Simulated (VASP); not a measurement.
## GaP: relaxation of cell and atoms with revPBE+D3(BJ)

The system is GaP.

```
Ga P
1.0
     3.84172    0.00000    0.00000
    -1.92086    3.32703    0.00000
     0.00000    0.00000    6.33293
Ga P
2 2
Direct
  0.33333 0.66667 0.00005
  0.66667 0.33333 0.50005
  0.33333 0.66667 0.37395
  0.66667 0.33333 0.87395
```

Measurements of this composition are mostly on another form, of space group No. 216.

```json
{
  "Program": "VASP 6.6.1",
  "Task": "relaxation of cell and atoms",
  "Functional": "revPBE",
  "Dispersion": "D3(BJ)",
  "Potentials or basis": "VASP PAW PBE potentials, release 64 (Ga_d, P)",
  "Cutoff": "600 eV",
  "k mesh": "8 × 8 × 4",
  "Occupations": "fermi-dirac, width 0.05 eV",
  "Spin": "no spin polarisation",
  "Further INCAR settings": "ALGO = Fast; EDIFF = 1e-06; IBRION = 2; EDIFFG = -0.01; NSW = 40; ISIF = 3"
}
```

```
Relaxed volume                         : 19.88 Å³/atom
Relaxed cell                           : a = 3.816 Å, b = 3.816 Å, c = 6.304 Å, α = 90.00°, β = 90.00°, γ = 120.00°
Space group after relaxing (to 0.05 Å) : P6_3mc (No. 186)
Energy gained by relaxing              : 1.7 meV/atom
Ionic steps                            : 15
Pressure after relaxing                : 0.0 GPa
Largest force after relaxing           : 0.007 eV/Å
Band gap on the k mesh                 : 1.50 eV, direct
Dispersion energy per atom             : -0.621 eV
```

Forces on the atoms (eV/Å):
```
Ga   0.000  0.000 -0.007
Ga   0.000  0.000 -0.007
P    0.000  0.000  0.007
P    0.000  0.000  0.007
```

Step by step:
| step | energy change (eV) | largest force (eV/Å) | pressure (GPa) | volume (Å³) |
| --- | --- | --- | --- | --- |
| 1 | 0.0000 | 0.0129 | -1.44 | 80.94 |
| 2 | -0.0052 | 0.0130 | 0.65 | 78.83 |
| 3 | -0.0068 | 0.0149 | -0.01 | 79.49 |
| 4 | -0.0068 | 0.0133 | 0.09 | 79.46 |
| 5 | -0.0068 | 0.0054 | 0.20 | 79.59 |
| 6 | -0.0061 | 0.0205 | 0.46 | 79.97 |
| 7 | -0.0010 | 0.0730 | -1.28 | 80.73 |
| 8 | -0.0054 | 0.0320 | -0.95 | 80.12 |
| 9 | -0.0059 | 0.0233 | -0.65 | 80.01 |
| 10 | -0.0060 | 0.0183 | -0.46 | 79.98 |
| 11 | -0.0062 | 0.0175 | -0.33 | 79.92 |
| 12 | -0.0066 | 0.0122 | -0.28 | 79.75 |
| 13 | -0.0068 | 0.0022 | 0.17 | 79.41 |
| 14 | -0.0068 | 0.0111 | -0.02 | 79.53 |
| 15 | -0.0068 | 0.0071 | 0.02 | 79.51 |

Final structure:
```xyz
4
Lattice="3.8163 0.0000 0.0000 -1.9082 3.3050 0.0000 0.0000 0.0000 6.3039" Properties=species:S:1:pos:R:3 pbc="T T T"
Ga    0.0000    2.2034    0.0027
Ga    1.9082    1.1017    3.1546
P     0.0000    2.2034    2.3550
P     1.9082    1.1017    5.5070
```

Levels at points of the mesh, in eV from the valence-band top:
```
           k point  band 14  band 15  band 16  band 17  band 18  band 19  band 20  band 21  band 22
(0.00, 0.00, 0.00)    -1.26    -1.26    -0.22     0.00     0.00     1.50     2.07     3.66     3.66
(0.50, 0.00, 0.00)    -5.72    -4.29    -2.80    -2.54    -1.23     1.57     2.97     3.83     4.63
(0.00, 0.00, 0.50)    -4.07    -0.72    -0.72    -0.72    -0.72     2.28     2.28     4.44     4.44
(0.50, 0.00, 0.50)    -6.78    -2.24    -2.24    -2.15    -2.15     1.75     1.75     3.05     3.05
```

Wall time 5.3 min on 1 thread of Intel(R) Xeon(R) 6975P-C (Granite Rapids) (shared host), peak memory 0.27 GiB.

Caveat: the PAW data sets were made with another functional, which shifts forces and pressure a little. A k mesh can miss the band edges.
